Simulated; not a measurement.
# Mn3Si (Fm-3m): notebook

The runs below take Mn3Si through single point, with PBE.

Everything below comes from runs of the program. Logs are shortened: lines on timing, memory, paths and dates and some standing lists are left out, and cuts for length are marked.

## 1. The crystal as given

It takes space group Fm-3m (No. 225, cubic). Conventional cell: a = 5.722 Å, b = 5.722 Å, c = 5.722 Å, α = 90.00°, β = 90.00°, γ = 90.00°. Mn (site symmetry -43m) has 4 Mn at 2.48 Å and 4 Si at 2.48 Å as nearest neighbours. Around Mn (site symmetry m-3m) lie 8 Mn at 2.48 Å. Around Si (site symmetry m-3m) lie 8 Mn at 2.48 Å.

## 2. Single point, PBE, collinear spin, ferromagnetic start, 11.01 Å³/atom (volume scaled by 0.94)

input.yaml

```yaml
crystal:
  lattice:
    - [0.0, 2.802595857, 2.802595857]
    - [2.802595857, 0.0, 2.802595857]
    - [2.802595857, 2.802595857, 0.0]
  atoms:
    - { symbol: Mn, position: [0.75, 0.75, 0.75], spin: 4.0 }
    - { symbol: Mn, position: [0.25, 0.25, 0.25], spin: 4.0 }
    - { symbol: Mn, position: [0.5, 0.5, 0.5], spin: 4.0 }
    - { symbol: Si, position: [0.0, 0.0, 0.0] }
kpoints:
  mp_grid: { grid: [8, 8, 8] }
scf:
  occupations: { method: fermi_dirac, width: 0.05 }
hamiltonian:
  xc: pbe
  pseudopotentials: { kind: all_electron, lapw: { basis_error: 0.001 } }
magnetization:
  spin_polarized: true
output:
  forces: true
  stress: true
  eigenvalues: true
```

Potentials or basis: all-electron LAPW, scalar-relativistic.

Run with:

```sh
> dft run input.yaml --threads 4 --pin off --max-ram 12288MiB --backend cpu --events-out ev --progress --plain --runs-dir out
```

Log:

```text
Warning: RAYON_NUM_THREADS=4 ignored (pool sized by the plan → 4); use --threads N
LAPW: plane waves up to 9.164 Å⁻¹, error target 1.0e-3 eV per atom; small_component_spin mean_spin; Si in spheres of 1.214 Å, 12 of its electrons in bands, Dirac shells []; Mn in spheres of 1.214 Å, 15 of its electrons in bands, Dirac shells [] (how accurate: hamiltonian.pseudopotentials.lapw.basis_error, Limitations)
Engine: dft, x86_64-unknown-linux-gnu
Pseudopotentials: kind: all_electron
Pseudopotential: Mn, LAPW, valence charge 15, lapw/all_electron/scalar/gaussian/Mn, Koelling and Harmon's equation, gaussian nucleus
Pseudopotential: Si, LAPW, valence charge 12, lapw/all_electron/scalar/gaussian/Si, Koelling and Harmon's equation, gaussian nucleus
Functional definition: PBE
  parameter kappa = 0.804
  parameter beta = 0.06672455060314922
  exchange = pbe_x(kappa = kappa, mu = beta*pi^2/3)
  correlation = pbe_c(beta = beta)
Crystal: 4 atoms, lattice volume = 44.026 Å³
Basis set: ecut = 319.9269047368046 eV, 537 PW (Γ), exchange–correlation at level 2
Bands: 42, of which v1, the nominal top of the filled ones, is band 29 counted from 1 (28 counted from 0)
Symmetry: 48 space group operations
Space group: Fm-3m (ITA 225), of the structure as read, at distance tolerance 3.5e-5 Å
Magnetic group: BNS 225.116 (UNI 1618), of the structure as read, at distance tolerance 3.5e-5 Å
k-points: 29 of 512
Non-local potential: Mn, projectors of the file, none
Non-local potential: Si, projectors of the file, none
Initial density: superposition of atomic densities (chi_scale 0.1, normalization cell)
Starting moments: Σ|m| = 12 μB on 3 of 4 sites
Initial wavefunctions: plane waves of lowest kinetic energy (no species holds an atomic orbital)
Functional: x = pbe(κ = 0.804, μ = 0.2195149727645171), c = pbe(β = 0.06672455060314922)
iter 1 solved again at ethr=3.40e-4 eV; its pass at ethr=1.00e-1 eV (dr2=1.94e-1 eV) is discarded
[... 24 lines left out ...]
SCF iter  20: F=-102477.986294 eV  HF=-102477.986294 eV  |F-HF|=3.45e-9  |Δ(HF+E_count)|=   8.09e-9  Δρ=1.07e-6 (↑1.07e-6 ↓7.27e-7)  dr2=1.92e-9  dr2_m=7.51e-11  M=1.023 μB ∫|m|=3.996 μB  ethr=3.80e-11  ⟨swp⟩=2.0  Hψ=6497  notcnv=0
SCF 1 converged in 20 iterations: F = -102477.986294 eV  dr2 = 1.92e-9
at 2 of the mixer's solves, the last at iteration 8, it left a direction of its history that read negative out of its fit and stepped the other way along it
WARN: the starting moments were not kept: 2 of 3 ended reversed and 1 kept their direction, counting a site from 0.1 μB. The largest reversed, site 1 (counted from 0, in the order of the report's site_moments_mub), started with +4.0 μB and closes at -7.2e-1 μB in its sphere. The net magnetisation is 1.0e0 μB in size, at most 0.1 of the 12 μB that the starting moments add up to as vectors. The SCF closed on another magnetic arrangement than the starting moments describe; that does not show which of the two is lower. To try another start: change the starting moments (crystal.atoms[].spin, magnetization.per_species, magnetization.initial_magnetization, or on a non-collinear deck that types none of these the spinor_matrix: blocks that start its atoms; where the total moment is fixed, keep their sum and leave initial_magnetization as it is; typed ones take the place of any that the run laid by itself, positive ones on a crystal's lanthanoids without a Hubbard term where scf.initial_density.shell_occupations: [] is typed); see also scf.mixing.spin_hold.
SCF converged after 20 iterations
Magnetization: 1.0233 μB (29.0116 up, 27.9884 down)
Absolute magnetization: 3.9956 μB (∫|ρ↑−ρ↓|)
Spin contamination: 1.2077 ħ² per cell (⟨S²⟩ above its minimum at these occupations)
Per-site moments (μB) at R_I (Å): [(-0.7184059689196989, 1.2135595862680604), (-0.7184059689196989, 1.2135595862680604), (2.4065479925290685, 1.2135595862680604), (0.03310331091915586, 1.2135595862680604)]
Free energy (F): -102477.986294 eV
Harris-Foulkes:  -102477.986294 eV  (|F-HF|=3.45e-9)
Internal energy: -102477.962642 eV  (E = F + TS)
E sigma→0 (E₀):  -102477.974468 eV
Entropy (-TS):   -0.023653 eV (-5.913 meV/atom)
Fermi energy:    19.279697 eV
--- Per-component energies (eV) ---
  E_band       = -1117.023464
  E_kinetic    = 103703.343994
  E_xc         = -4843.524122
  E_electrostatic = -201337.782514  (all electrons and nuclei)
  E_smearing   = -0.023653  (= −TS)
  E_closure    = 0.000000  (closes the sum)
  E_atoms      = -102443.065844  (free atoms, spherical and without spin; not in F)
  Σ components = -102477.986294   (vs F -102477.986294, Δ=0.00e0)
  Basis errors (estimates in eV, not in F): energy 1.9e-4 per atom: plane waves 1.7e-4 (8.9e-5 summed), levels above the bands 2.0e-106, relativity 1.1e-8, radial functions 1.6e-5, core shells 3.7e-8; eigenvalues (radial functions only) 9.2e-7; not estimated: angular momenta, meshes, grids; target (lapw.basis_error) 1.0e-3; muffin-tin radii Si 1.214 Å, Mn 1.214 Å
--- Forces (eV/Å), atoms counted from 1 ---
  atom   1  Mn    -0.00000000     0.00000000    -0.00000000
  atom   2  Mn    -0.00000000     0.00000000     0.00000000
  atom   3  Mn     0.00000000    -0.00000000    -0.00000000
  atom   4  Si    -0.00000000     0.00000000     0.00000000
  max |Σ_I F_I| component: 2.78e-17 eV/Å
--- Stress (GPa, compression-positive) ---
        4.300940       0.000000      -0.000000
        0.000000       4.300940       0.000000
       -0.000000       0.000000       4.300940
  P = ⅓ Tr σ = 4.3009 GPa (43.009 kbar)
--- Band table (eV; the first three rows and the last of 58) ---
  k-point 0 ↑: bands = ["-114.5003", "-70.5431", "-70.5431", "-70.5431", "-61.1148", "-59.2792", "-59.2483", "-29.8861", "-29.8861", "-29.8861", "-28.1155", "-28.1155", "-28.1155", "-27.9934", "-27.9934", "-27.9934", "7.9134", "15.1266", "15.1266", "15.4266", "15.4266", "15.4266", "16.6824", "16.6824", "16.6824", "19.2388", "19.2388", "20.0709", "20.0709", "20.0709", "20.6428", "20.6428", "23.3598", "24.3583", "24.3583", "24.3583", "25.6098", "25.6098", "25.6098", "29.2714", "29.2714", "29.2714"]
  k-point 1 ↑: bands = ["-114.5003", "-70.5431", "-70.5431", "-70.5431", "-61.1143", "-59.2784", "-59.2497", "-29.8874", "-29.8874", "-29.8863", "-28.1105", "-28.1105", "-28.1074", "-28.0026", "-27.9973", "-27.9973", "8.1323", "14.9095", "14.9095", "15.1505", "15.8307", "15.8307", "16.6021", "16.6697", "16.6697", "19.2029", "19.2029", "19.7894", "19.8734", "19.8734", "20.6171", "20.6171", "23.3197", "24.1185", "24.2879", "24.2879", "25.5058", "25.6575", "25.6575", "28.9068", "28.9068", "29.8978"]
  k-point 2 ↑: bands = ["-114.5003", "-70.5431", "-70.5431", "-70.5431", "-61.1132", "-59.2758", "-59.2535", "-29.8904", "-29.8904", "-29.8866", "-28.0966", "-28.0966", "-28.0880", "-28.0249", "-28.0085", "-28.0085", "8.7525", "14.3715", "14.7608", "14.7608", "16.4050", "16.4050", "16.4233", "16.7297", "16.7297", "19.0810", "19.0810", "19.3954", "19.4933", "19.4933", "20.4340", "20.4340", "22.0345", "23.9923", "24.1811", "24.1811", "25.4632", "25.4632", "26.7588", "29.0971", "29.0971", "30.4769"]
  k-point 28 ↓: bands = ["-114.4862", "-70.5267", "-70.5267", "-70.5267", "-60.0104", "-60.0104", "-58.4783", "-28.9065", "-28.8630", "-28.8162", "-28.8162", "-28.7258", "-28.7257", "-27.2741", "-27.2741", "-27.2525", "10.7303", "13.9466", "13.9466", "15.2736", "16.1297", "17.1375", "17.1375", "17.4577", "17.7408", "17.7408", "18.3417", "18.5636", "20.2801", "20.2801", "20.6402", "20.6402", "20.7926", "20.8588", "21.1172", "26.3682", "27.3764", "27.8669", "27.8669", "31.8586", "32.7476", "32.7476"]
```

Run time: 18 s. Hardware: 4 threads of Intel Xeon Platinum 8488C (Sapphire Rapids), shared host; peak memory 0.74 GiB.

What came out:

```yaml
Free_energy: -102477.9863 eV
Pressure: 4.3 GPa
Band_gap_on_the_k_mesh: none (metal or under the smearing width)
Net_moment: 1.02 μB per cell
Absolute_moment: 4.00 μB per cell
Site_moments: Mn -0.72, +2.41; Si +0.03 μB
```

Caveat: the starting moments weren't kept.

## 3. Single point, PBE, collinear spin, ferromagnetic start, 11.24 Å³/atom (volume scaled by 0.96)

Changes to input.yaml since step 2:

```diff
@@ -2,5 +2,5 @@
   lattice:
-    - [0.0, 2.802595857, 2.802595857]
-    - [2.802595857, 0.0, 2.802595857]
-    - [2.802595857, 2.802595857, 0.0]
+    - [0.0, 2.8223330979, 2.8223330979]
+    - [2.8223330979, 0.0, 2.8223330979]
+    - [2.8223330979, 2.8223330979, 0.0]
   atoms:
```

Potentials or basis: all-electron LAPW, scalar-relativistic.

Run with:

```sh
> dft run input.yaml --threads 4 --pin off --max-ram 12288MiB --backend cpu --events-out ev --progress --plain --runs-dir out
```

Wall time 18 s (4 threads of Intel Xeon Platinum 8488C (Sapphire Rapids), shared host); peak memory 0.74 GiB.

Results (log left out):

- Free energy: -102477.9978 eV
- Pressure: -0.3 GPa
- Band gap on the k mesh: none (metal or under the smearing width)
- Net moment: 1.02 μB per cell
- Absolute moment: 4.21 μB per cell
- Site moments: Mn -0.77, +2.50; Si +0.04 μB

Caveat: the starting moments weren't kept.

## 4. Single point, PBE, collinear spin, ferromagnetic start, 11.47 Å³/atom (volume scaled by 0.98)

Changes to input.yaml since step 3:

```diff
@@ -2,5 +2,5 @@
   lattice:
-    - [0.0, 2.8223330979, 2.8223330979]
-    - [2.8223330979, 0.0, 2.8223330979]
-    - [2.8223330979, 2.8223330979, 0.0]
+    - [0.0, 2.8417980792, 2.8417980792]
+    - [2.8417980792, 0.0, 2.8417980792]
+    - [2.8417980792, 2.8417980792, 0.0]
   atoms:
```

Run with:

```sh
> dft run input.yaml --threads 4 --pin off --max-ram 12288MiB --backend cpu --events-out ev --progress --plain --runs-dir out
```

Run time: 18 s. Hardware: 4 threads of Intel Xeon Platinum 8488C (Sapphire Rapids), shared host; peak memory 0.74 GiB.

The run converged. Its results:

```
Free energy            : -102477.9838 eV
Pressure               : -4.4 GPa
Band gap on the k mesh : none (metal or under the smearing width)
Net moment             : 1.01 μB per cell
Absolute moment        : 4.39 μB per cell
Site moments           : Mn -0.82, +2.59; Si +0.04 μB
```

Caveat: the starting moments weren't kept.

## 5. Single point, PBE, collinear spin, ferromagnetic start, 11.71 Å³/atom

Changes to input.yaml since step 4:

```diff
@@ -2,5 +2,5 @@
   lattice:
-    - [0.0, 2.8417980792, 2.8417980792]
-    - [2.8417980792, 0.0, 2.8417980792]
-    - [2.8417980792, 2.8417980792, 0.0]
+    - [0.0, 2.861, 2.861]
+    - [2.861, 0.0, 2.861]
+    - [2.861, 2.861, 0.0]
   atoms:
```

Run with:

```sh
> dft run input.yaml --threads 4 --pin off --max-ram 12288MiB --backend cpu --events-out ev --progress --plain --runs-dir out
```

It took 14 s on 4 threads of Intel Xeon Platinum 8488C (Sapphire Rapids), shared host; peak memory 0.74 GiB.

It converged, with:

| Item | Value |
| --- | --- |
| Free energy | -102477.9470 eV |
| Pressure | -8.1 GPa |
| Band gap on the k mesh | none (metal or under the smearing width) |
| Net moment | 1.01 μB per cell |
| Absolute moment | 4.57 μB per cell |
| Site moments | Mn -0.86, +2.67; Si +0.04 μB |

Caveat: the starting moments weren't kept.

## 6. Single point, PBE, collinear spin, ferromagnetic start, 11.94 Å³/atom (volume scaled by 1.02)

Changes to input.yaml since step 5:

```diff
@@ -2,5 +2,5 @@
   lattice:
-    - [0.0, 2.861, 2.861]
-    - [2.861, 0.0, 2.861]
-    - [2.861, 2.861, 0.0]
+    - [0.0, 2.8799475721, 2.8799475721]
+    - [2.8799475721, 0.0, 2.8799475721]
+    - [2.8799475721, 2.8799475721, 0.0]
   atoms:
```

Potentials or basis: all-electron LAPW, scalar-relativistic.

Run with:

```sh
> dft run input.yaml --threads 4 --pin off --max-ram 12288MiB --backend cpu --events-out ev --progress --plain --runs-dir out
```

Run time: 20 s. Hardware: 4 threads of Intel Xeon Platinum 8488C (Sapphire Rapids), shared host; peak memory 0.73 GiB.

The run converged. Its results:

```
Free energy            : -102477.8896 eV
Pressure               : -11.4 GPa
Band gap on the k mesh : none (metal or under the smearing width)
Net moment             : 1.00 μB per cell
Absolute moment        : 4.73 μB per cell
Site moments           : Mn -0.90, +2.74; Si +0.05 μB
```

Caveat: the starting moments weren't kept.

## 7. Single point, PBE, collinear spin, ferromagnetic start, 12.18 Å³/atom (volume scaled by 1.04)

Changes to input.yaml since step 6:

```diff
@@ -2,5 +2,5 @@
   lattice:
-    - [0.0, 2.8799475721, 2.8799475721]
-    - [2.8799475721, 0.0, 2.8799475721]
-    - [2.8799475721, 2.8799475721, 0.0]
+    - [0.0, 2.8986490543, 2.8986490543]
+    - [2.8986490543, 0.0, 2.8986490543]
+    - [2.8986490543, 2.8986490543, 0.0]
   atoms:
```

Run with:

```sh
> dft run input.yaml --threads 4 --pin off --max-ram 12288MiB --backend cpu --events-out ev --progress --plain --runs-dir out
```

It took 14 s on 4 threads of Intel Xeon Platinum 8488C (Sapphire Rapids), shared host; peak memory 0.74 GiB.

The run converged. Its results:

* Free energy: -102477.8142 eV
* Pressure: -14.3 GPa
* Band gap on the k mesh: none (metal or under the smearing width)
* Net moment: 1.00 μB per cell
* Absolute moment: 4.89 μB per cell
* Site moments: Mn -0.95, +2.82; Si +0.05 μB

Caveat: the starting moments weren't kept.

## 8. Single point, PBE, collinear spin, ferromagnetic start, 12.41 Å³/atom (volume scaled by 1.06)

Changes to input.yaml since step 7:

```diff
@@ -2,5 +2,5 @@
   lattice:
-    - [0.0, 2.8986490543, 2.8986490543]
-    - [2.8986490543, 0.0, 2.8986490543]
-    - [2.8986490543, 2.8986490543, 0.0]
+    - [0.0, 2.9171122849, 2.9171122849]
+    - [2.9171122849, 0.0, 2.9171122849]
+    - [2.9171122849, 2.9171122849, 0.0]
   atoms:
```

Run with:

```sh
> dft run input.yaml --threads 4 --pin off --max-ram 12288MiB --backend cpu --events-out ev --progress --plain --runs-dir out
```

Run time: 22 s. Hardware: 4 threads of Intel Xeon Platinum 8488C (Sapphire Rapids), shared host; peak memory 0.73 GiB.

It converged, with:

* Free energy: -102477.7228 eV
* Pressure: -16.9 GPa
* Band gap on the k mesh: none (metal or under the smearing width)
* Net moment: 1.00 μB per cell
* Absolute moment: 5.05 μB per cell
* Site moments: Mn -0.99, +2.89; Si +0.05 μB

Caveat: the starting moments weren't kept.

## 9. The reference run

An earlier run on the cell as given: functional PBE; potentials or basis all-electron LAPW, scalar-relativistic; cutoff 305 eV (chosen from the basis error); basis error allowed 0.001 eV/atom; k mesh 8 × 8 × 8; occupations fermi-dirac, width 0.05 eV; collinear spin, ferromagnetic start; starting moments [4.0, 4.0, 4.0, 0.0] μB.

* Pressure: -8.1 GPa
* Band gap on the k mesh: none (metal or under the smearing width)
* Net moment: 1.01 μB per cell
* Absolute moment: 4.57 μB per cell
* Site moments: Mn -0.86, +2.67; Si +0.04 μB
